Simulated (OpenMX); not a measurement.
## CaGe2 under changes of volume

One of the cells (24.419 Å³/atom); the others are scaled copies at fixed shape and fractional positions:

```
Ge Ca
1.0
     2.00085    1.15519    5.28236
    -2.00085    1.15519    5.28236
     0.00000   -2.31038    5.28236
Ge Ca
2 1
Direct
  0.20148 0.20148 0.20148
  0.79852 0.79852 0.79852
  0.00000 0.00000 0.00000
```

The cell comes from a database or a generator and needn't be the stable form of this composition.

| Item | Value |
| --- | --- |
| Program | OpenMX 3.8.5 |
| Functional | PBE |
| Potentials or basis | OpenMX 2013 PBE set, Ge7.0-s3p2d2, Ca9.0-s3p2d1, fixed grid of 35 × 35 × 35 points |
| k mesh | 9 × 9 × 9 |
| Occupations | fermi-dirac, width 0.05 eV |
| Spin | no spin polarisation |

```csv
volume (Å³/atom),energy over the lowest point (meV/atom),largest force (eV/Å)
22.504,42.82,0.510
22.983,26.11,0.430
23.461,?,?
24.419,1.22,0.221
24.898,0.00,0.154
25.377,1.68,0.091
```

Task: What does the run at 23.461 Å³/atom give?

Result: Energy over the lowest point 13.92 meV/atom; largest force 0.355 eV/Å.

Worked out: A Birch-Murnaghan fit of order 3 (a polynomial in V^(-2/3)) to the other rows has its minimum at 24.85 Å³/atom with B0 = V·E''(V) = 52 GPa and B' = 4.5 at fixed shape and positions, which overstates the stiffness. It gives 13.92 meV/atom at 23.461 Å³/atom, against the run's 13.92.

Energies are extrapolated to zero smearing.

Caveats: the basis of atomic orbitals isn't converged, which shifts pressures, moduli and gaps.

Run times: 6 timed runs behind this (PBE single point; inputs of 3 atoms) took 74 to 89 s of wall time each (median 77 s), on one thread of Arm Neoverse V2. Launch command: `openmx CaGe2.dat -nt 1 > CaGe2.std`. The hosts were shared with other jobs, which can slow a run.
